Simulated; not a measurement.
# NbRu: band structure with PBEsol

Crystal: NbRu.

```
Ru Nb
1.0
     3.00000    0.00000    0.00000
     0.00000    3.00000    0.00000
     0.00000    0.00000    3.38000
Ru Nb
1 1
Direct
  0.50000 0.50000 0.50000
  0.00000 0.00000 0.00000
```

- Program: an electronic-structure code
- Task: band structure
- Functional: PBEsol
- Potentials or basis: all-electron LAPW, relativistic spinors
- Cutoff: 257 eV (chosen from the basis error)
- Basis error allowed: 0.001 eV/atom
- k mesh: 7 × 7 × 6
- Occupations: fermi-dirac, width 0.05 eV
- Spin: spin-orbit coupling, no magnetisation

| Item | Value |
| --- | --- |
| Pressure | 4.7 GPa |
| Band gap along the path | none (metal or under the smearing width) |

Stress tensor (GPa, compression positive):
```
6.73 0.00 0.00
0.00 6.73 0.00
0.00 0.00 0.64
```

Levels at the corners of the path, in eV from the Fermi level:
| point | band 54 | band 55 | band 56 | band 57 | band 58 | band 59 |
| --- | --- | --- | --- | --- | --- | --- |
| Γ | -1.34 | 0.26 | 0.26 | 1.72 | 1.72 | 3.81 |
| X | -1.83 | -1.11 | -1.11 | -0.95 | -0.95 | 0.23 |
| M | 1.30 | 2.10 | 2.10 | 2.12 | 2.12 | 2.89 |
| Γ | -1.34 | 0.26 | 0.26 | 1.72 | 1.72 | 3.81 |
| Z | -1.57 | -0.62 | -0.62 | 0.19 | 0.19 | 0.53 |
| R | 0.70 | 0.84 | 0.84 | 1.13 | 1.13 | 1.29 |
| A | -2.51 | -0.28 | -0.28 | 0.59 | 0.59 | 3.21 |
| Z | -1.57 | -0.62 | -0.62 | 0.19 | 0.19 | 0.53 |

Wall time 57 s on 1 thread of AMD EPYC 9R45 96-Core Processor (Zen 5), with other jobs on the host, peak memory 0.67 GiB.

Caveat: the k mesh is thin for a metal, which can move the energy by tens of meV per atom.
